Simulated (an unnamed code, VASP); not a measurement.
# MgTe: VASP beside the unnamed code

The input INCAR:

```
PREC     = Accurate       # precision mode
ENCUT    = 520            # plane-wave cutoff, eV
EDIFF    = 1E-7           # SCF threshold, eV
ISMEAR   = 0              # smearing method
SIGMA    = 0.02           # smearing width, eV
LREAL    = False          # projectors in reciprocal space
LASPH    = True           # aspherical terms in the spheres
NELM     = 100            # most SCF steps
ALGO     = Normal         # electronic algorithm
ISIF     = 2              # what is computed and relaxed
LWAVE    = False          # write WAVECAR
LCHARG   = False          # write CHGCAR
GGA      = PE             # functional
NBANDS   = 16             # bands
```

File KPOINTS:

```
Automatic mesh
0
Gamma
  6 6 4
```

File POSCAR:

```
MgTe
1.0
    3.2546554834      3.2546554834      0.0000000000
   -3.2546554834      3.2546554834      0.0000000000
    0.0000000000      0.0000000000      6.1187523088
Mg Te
2 2
Direct
    0.0000000000      0.0000000000      0.0000000000
    0.5000000000      0.5000000000      0.5000000000
    0.5000000000      0.0000000000      0.2500000000
    0.0000000000      0.5000000000      0.7500000000
```

Input for the unnamed code:

```yaml
crystal:
  lattice:
    - [3.2546554834, 3.2546554834, 0.0]
    - [-3.2546554834, 3.2546554834, 0.0]
    - [0.0, 0.0, 6.1187523088]
  atoms:
    - { symbol: Mg, position: [0.0, 0.0, 0.0] }
    - { symbol: Mg, position: [0.5, 0.5, 0.5] }
    - { symbol: Te, position: [0.5, 0.0, 0.25] }
    - { symbol: Te, position: [0.0, 0.5, 0.75] }
basis:
  ecutwfc: 420
kpoints:
  mp_grid: { grid: [6, 6, 4] }
hamiltonian:
  xc: pbe
scf:
  occupations: { method: gaussian, width: 0.02 }
output:
  forces: true
  stress: true
  eigenvalues: true
```

Change from the starting cell: strain along c alone, the other axes held, atoms relaxed: -6.0 %.

Alike in both runs: task single point; functional PBE; k mesh 6 × 6 × 4; occupations gaussian, width 0.02 eV; no spin polarisation.

```csv
,VASP,unnamed code
version,VASP 6.6.1,unnamed code
potentials or method,"VASP PAW PBE potentials, release 64 (Mg, Te)","scalar-relativistic, plane waves, PAW"
plane-wave cutoff (eV),520,420
valence electrons in the cell,16,52
```

The unnamed code gave:

| Property | Result |
| --- | --- |
| gap on the k mesh at the Fermi level (eV) | 2.48 |
| least direct gap on the mesh (eV) | 2.48 |
| pressure (GPa) | 2.3 |
| largest component of the traceless stress (GPa) | 0.42 |

Estimate VASP's values.

gap on the k mesh at the Fermi level (eV): 2.48; least direct gap on the mesh (eV): 2.48; pressure (GPa): 2.3; largest component of the traceless stress (GPa): 0.43.

With one functional, cell and mesh, what is left measures potentials, basis and numerics. The two sets of potentials don't hold the same shells in valence.

Caveats: spin-orbit coupling is left out, which moves the levels of the heavy elements. A k mesh can miss the band edges.
